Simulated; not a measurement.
## What DFT gives for SnIr

```xyz
4
Lattice="1.9784 3.4267 0.0000 -1.9784 3.4267 0.0000 0.0000 0.0000 5.5236" Properties=species:S:1:pos:R:3 pbc="T T T"
Sn   -0.0002    2.2846    1.3809
Sn   -0.0002    4.5688    4.1427
Ir    0.0000    0.0000    0.0000
Ir    0.0000    0.0000    2.7618
```

Level: PBE, spin-orbit coupling; 420 eV; 10×10×6 Γ-centred mesh; fermi-dirac occupations (width 0.1 eV); the program, fixed geometry.

The state carries no moments; the state need not be the lowest.

**Electronic structure.** It is a metal, with about 1.8 states/eV a cell as the mean within 0.25 eV of the Fermi level, mostly Ir d (63 %) and Sn p (25 %).
**Charges.** Bader charges in e: Sn +0.88, Ir -0.88. In the mean Sn gives up most and Ir takes most.
**Formation energy.** -0.14 eV an atom against the elements' usual phases (free molecules for gases, crystals otherwise, with no correction for O₂ or N₂), so it is bound against them; other compounds may still compete. Relaxing would lower it.
**Stress.** The pressure is 11.7 GPa (compression positive), so with the atoms held at these fractions the cell would first expand.

Origin: a database entry at a rescaled volume. Caveats: atoms or cell far from equilibrium.

Run time, from a saved density: 29 s on 2 threads of AMD EPYC 9R45 96-Core Processor (Zen 5) (shared host), peak memory 1 GiB. The time holds forces, stress, Bader, DOS, bands, ELF.
